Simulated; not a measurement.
Energy ranking of In2Au structures

Theory: DFT PBE, scalar-relativistic, plane waves, PAW. All cells share a 420 eV cutoff and Γ-centred k meshes spaced at most 0.3 Å⁻¹ (0.19 for metals, 2π included).

These are static lattice energies at zero pressure. Larger cells and other orderings weren't all tried, so the list isn't exhaustive. For metals, differences of a few meV/atom aren't resolved. Spin–orbit coupling is left out. No run is spin-polarised.

```
#                    started from       space group  atoms  V (Å³/atom)  ΔE (meV/atom)  gap on mesh (eV)
1                   database cell   Fm-3m (No. 225)      3         25.0              0              0.00
2  sites of a reported TbCd2 cell  P6/mmm (No. 191)      3         24.0            329              0.00
3          cubic Laves (C15) type   Fd-3m (No. 227)      6         25.8            535              0.00
```

The lowest structure: Space group Fm-3m (No. 225), cubic, a = 6.695 Å. In has 4 Au at 2.90 Å and 6 In at 3.35 Å; Au is coordinated by 8 In at 2.90 Å. Its energy against the elements is -0.24 eV/atom. Formation energies are uncorrected and refer to the lowest elemental structures computed at the same level.

```xyz
3
Lattice="0.0000 3.3477 3.3477 3.3477 0.0000 3.3477 3.3477 3.3477 0.0000" Properties=species:S:1:pos:R:3 pbc="T T T"
In    1.6738    1.6738    1.6738
In    5.0215    5.0215    5.0215
Au    0.0000    0.0000    0.0000
```

The second: Space group P6/mmm (No. 191), hexagonal, a = 5.294 Å, c = 2.967 Å. Around In lie 5 In at 2.97–3.06 Å and 6 Au at 3.40 Å; Au is coordinated by 2 Au at 2.97 Å and 12 In at 3.40 Å.

Task: At what pressure would number 2, the only denser structure, take over if both were incompressible?

Result: ΔE/ΔV is 329 meV/atom over 25.01 − 24.01 Å³/atom, about 53 GPa. This crude estimate ignores compression.

Time and hardware: 8 of the runs behind this took 5.2 to 77 s of wall time each (median 22 s), on 1 to 2 threads of various AMD EPYC, Arm Neoverse and Intel Xeon processors (where recorded). Launch command of the longest: `dft run input.yaml --threads 1 --pin off --max-ram 2560MiB --backend cpu --events-out ev --progress --plain --runs-dir out`. Some hosts were shared with other jobs. The program was a development build.
